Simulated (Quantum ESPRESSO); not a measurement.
A run of Quantum ESPRESSO 7.5:

Contents of pw.in:

```
&CONTROL
  calculation = 'scf'
  prefix = 'pwscf'
  outdir = './tmp'
  pseudo_dir = './pseudo'
  tprnfor = .true.
  tstress = .true.
  disk_io = 'nowf'
/
&SYSTEM
  ibrav = 0
  nat = 5
  ntyp = 3
  ecutwfc = 56
  ecutrho = 448
  nbnd = 34
  occupations = 'smearing'
  smearing = 'fd'
  degauss = 0.00367493
  nspin = 2
  starting_magnetization(1) = 0
  starting_magnetization(2) = 0.1875
  starting_magnetization(3) = 0
/
&ELECTRONS
  conv_thr = 1d-09
  electron_maxstep = 120
  mixing_beta = 0.3
/
ATOMIC_SPECIES
Sr    87.6200 sr_pbesol_v1.uspp.F.UPF
Fe    55.8450 fe_pbesol_v1.5.uspp.F.UPF
O     15.9990 o_pbesol_v1.2.uspp.F.UPF
CELL_PARAMETERS bohr
   7.2354094515    0.0000000000    0.0000000000
   0.0000000000    7.2354094515    0.0000000000
   0.0000000000    0.0000000000    7.2354094515
ATOMIC_POSITIONS bohr
Sr     0.0000000000    0.0000000000    0.0000000000
Fe     3.6177047258    3.6177047258    3.6177047258
O      3.6177047258    3.6177047258    0.0000000000
O      3.6177047258    0.0000000000    3.6177047258
O      0.0000000000    3.6177047258    3.6177047258
K_POINTS automatic
5 5 5 0 0 0
HUBBARD {atomic}
U Fe-3d 1.0
```

Potentials or basis: GBRV 1.5 PBEsol.

Run with:

```sh
$ OMP_NUM_THREADS=1 mpirun -n 2 pw.x -nk 2 -in pw.in > pw.out
```

Hardware: 2 MPI ranks on AMD EPYC (Zen 3) (shared host).

How long does it take, and how much memory?

Run time: 80 s on 2 MPI ranks on AMD EPYC (Zen 3), on a shared host, peak memory 0.4 GiB a rank. Counts: scf iterations 14, k pools 2, bands 34, k points 10, g dense 60941.
